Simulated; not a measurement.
Level of theory: DFT PBE, scalar-relativistic, plane waves, PAW. All cells share a 420 eV cutoff and Γ-centred k meshes spaced at most about 0.3 Å⁻¹ (about 0.25 or finer for metals, 2π included). No spin polarisation in the final relaxations.

Temperature and zero-point effects are left out.

Compare these two cells of Ti3Sn, each relaxed at this level.

A.

```xyz
8
Lattice="2.8878 -5.2553 0.0000 2.8878 5.2553 0.0000 0.0000 0.0000 4.7500" Properties=species:S:1:pos:R:3 pbc="T T T"
Ti    2.8878    3.3985    3.5625
Ti    2.8878   -3.3985    1.1875
Ti    1.3938    0.7742    3.5625
Ti    1.3938   -0.7742    1.1875
Ti    4.3817   -0.7742    1.1875
Ti    4.3817    0.7742    3.5625
Sn    2.8878   -1.7590    3.5625
Sn    2.8878    1.7590    1.1875
```

B.

```xyz
8
Lattice="5.9170 0.0000 0.0000 -2.9585 5.1243 0.0000 0.0000 0.0000 4.7598" Properties=species:S:1:pos:R:3 pbc="T T T"
Ti    0.0000    1.6802    3.5699
Ti    1.5034    4.2842    3.5699
Ti   -1.5034    4.2842    3.5699
Ti    2.9585    3.4440    1.1900
Ti    1.4551    0.8401    1.1900
Ti    4.4619    0.8401    1.1900
Sn    2.9585    1.7081    3.5699
Sn    0.0000    3.4162    1.1900
```

**Question.** Which would you expect to be lower, and how large is the difference?

**Answer.** They are level within the accuracy (3 meV/atom apart, with A the lower in these runs). A has Ti and Sn ordered on hcp sites, space group Cmcm (No. 63), 18.0 Å³/atom and no gap on its mesh; B has the Ni3Sn (D0_19) type, space group P6_3/mmc (No. 194), 18.0 Å³/atom and no gap. In A, Ti on a site of symmetry m2m has 4 Sn at 2.89 Å and 8 Ti at 2.96–3.02 Å; Ti on a site of symmetry m has 8 Ti at 2.79–3.02 Å and 4 Sn at 2.94–3.06 Å; around Sn lie 12 Ti at 2.89–3.06 Å. In B, around Ti lie 8 Ti at 2.91–3.01 Å and 4 Sn at 2.95–2.96 Å; around Sn lie 12 Ti at 2.95–2.96 Å. Origin: A is a Materials Project cell, relaxed; B is a Materials Project cell, relaxed.

The k mesh leaves some 4 meV/atom of noise in the energy of each metallic cell.

Cost: of two of the runs behind this (PBE cell relaxation; inputs of 8 atoms), the shorter needed 80 s of wall time and the longer 5.8 min, on one thread of Arm Neoverse V2. Launch command: `dft run input.yaml --threads 1 --pin off --max-ram 2560MiB --backend cpu --events-out ev --progress --plain --runs-dir out`. The hosts were shared, and the program was a development build.
